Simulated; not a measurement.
An input and the part of its output that reports the observables at the nuclei.

The start is a COD entry.

```yaml
crystal:
  lattice:
    - [6.5505839142, -3.874, 0.0]
    - [6.5505839142, 3.874, 0.0]
    - [-6.020118224, 0.0, 6.5554188775]
  atoms:
    - { symbol: Sr, position: [0.8417, 0.1583, 0.75] }
    - { symbol: Sr, position: [0.1583, 0.8417, 0.25] }
    - { symbol: H, position: [0.2077, 0.7423, 0.6404] }
    - { symbol: H, position: [0.2577, 0.7923, 0.8596] }
    - { symbol: H, position: [0.7923, 0.2577, 0.3596] }
    - { symbol: H, position: [0.7423, 0.2077, 0.1404] }
    - { symbol: I, position: [0.2789, 0.3407, 0.7954] }
    - { symbol: I, position: [0.6593, 0.7211, 0.7046] }
    - { symbol: I, position: [0.7211, 0.6593, 0.2046] }
    - { symbol: I, position: [0.3407, 0.2789, 0.2954] }
    - { symbol: O, position: [0.2281, 0.4007, 0.9968] }
    - { symbol: O, position: [0.5993, 0.7719, 0.5032] }
    - { symbol: O, position: [0.7719, 0.5993, 0.0032] }
    - { symbol: O, position: [0.4007, 0.2281, 0.4968] }
    - { symbol: O, position: [0.5793, 0.2541, 0.9047] }
    - { symbol: O, position: [0.7459, 0.4207, 0.5953] }
    - { symbol: O, position: [0.4207, 0.7459, 0.0953] }
    - { symbol: O, position: [0.2541, 0.5793, 0.4047] }
    - { symbol: O, position: [0.2078, 0.0758, 0.6203] }
    - { symbol: O, position: [0.9242, 0.7922, 0.8797] }
    - { symbol: O, position: [0.7922, 0.9242, 0.3797] }
    - { symbol: O, position: [0.0758, 0.2078, 0.1203] }
    - { symbol: O, position: [0.1668, 0.8332, 0.75] }
    - { symbol: O, position: [0.8332, 0.1668, 0.25] }
kpoints:
  mp_grid: { grid: [4, 4, 4] }
scf:
  occupations: { method: fermi_dirac, width: 0.02 }
hamiltonian:
  xc: pbe
  pseudopotentials: { kind: paw }
output:
  forces: true
  stress: true
  populations: true
  efg:
    quadrupole_moments_barn: { Sr: 0.305, H: 0.00285783, I: -0.68822, O: -0.02558 }
    contact_densities: true
relax:
  f_tol: 0.02
  max_steps: 60
```

```sh
dft run input.yaml --threads 1 --pin off --max-ram 3072MiB --backend cpu --events-out ev --progress --plain --runs-dir out
```

The run relaxes the ions first, and the block belongs to the relaxed positions.

Of the output, the block on the nuclei alone is shown; the set-up, the SCF iterations, energies, forces and stress are cut. One atom of each set with nearly equal values is shown.

```
--- PAW observables at the nuclei: V_zz in 10²¹ V/m², potentials from the cell's mean, atoms counted from 1 ---
  atom   1  Sr V_zz =    +7.560397   η = 0.0077   by run symmetry: allowed   C_q = +55.7569 MHz
            electrostatic potential = -5508.662802 V   contact ρ = 401061.206586 e/Å³
  atom   3  H  V_zz =    +3.481130   η = 0.1187   by run symmetry: allowed   C_q = +0.2406 MHz
            electrostatic potential = -40.171045 V   contact ρ = 2.900610 e/Å³
  atom   7  I  V_zz =   -50.954177   η = 0.1200   by run symmetry: allowed   C_q = +847.9328 MHz
            electrostatic potential = -8883.795889 V   contact ρ = 1603989.230253 e/Å³
  atom  11  O  V_zz =   +14.609127   η = 0.0765   by run symmetry: allowed   C_q = -9.0361 MHz
            electrostatic potential = -622.153402 V   contact ρ = 2160.400128 e/Å³
  atom  15  O  V_zz =   +13.581143   η = 0.0724   by run symmetry: allowed   C_q = -8.4002 MHz
            electrostatic potential = -621.945868 V   contact ρ = 2160.158987 e/Å³
  atom  19  O  V_zz =   +13.982390   η = 0.1284   by run symmetry: allowed   C_q = -8.6484 MHz
            electrostatic potential = -622.276041 V   contact ρ = 2160.463839 e/Å³
  atom  23  O  V_zz =   -13.718598   η = 0.8268   by run symmetry: allowed   C_q = +8.4852 MHz
            electrostatic potential = -622.036774 V   contact ρ = 2154.480109 e/Å³
```

The relaxation (8 steps) took 6.3 min of wall time (6.3 min of CPU time) and 1.1 GiB at its peak, on 1 thread of Arm Neoverse V1 (aarch64; 8 cores open to the job, memory cap 3.0 GiB, no GPU), a shared host with a load of 0.2 a core.

Without spin–orbit coupling the gradients at and beside I can be off by some per cent, at some sites by more. The lattice is static: at room temperature water may turn and average the couplings of its hydrogen.
